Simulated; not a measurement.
The system is LuBi.

```
Bi Lu
1.0
     0.00000    3.10197    3.10197
     3.10197    0.00000    3.10197
     3.10197    3.10197    0.00000
Bi Lu
1 1
Direct
  0.00000 0.00000 0.00000
  0.50000 0.50000 0.50000
```

The cell comes from a database or a generator and needn't be the stable form of this composition.

Base run:

- Program: an electronic-structure code
- Functional: PBEsol
- Potentials or basis: all-electron LAPW, scalar-relativistic
- Cutoff: 216 eV (chosen from the basis error)
- Basis error allowed: 0.001 eV/atom
- k mesh: 8 × 8 × 8
- Occupations: fermi-dirac, width 0.05 eV
- Spin: no spin polarisation

Its results: pressure -1.9 GPa.

**Question.** The run is repeated on the same cell with these changes: potentials or basis from all-electron LAPW, scalar-relativistic to all-electron LAPW, non-relativistic. What comes out?

**Answer.** Pressure 2.4 GPa.

Caveats: relativity is left out, which matters for the heavier elements (some runs).

Run times: of two timed runs behind this (PBEsol band structure; inputs of 2 atoms), the shorter took 12 s of wall time and the longer 14 s, on one thread of Intel Xeon 6975P-C (Granite Rapids). The hosts were shared, and the program was a development build.
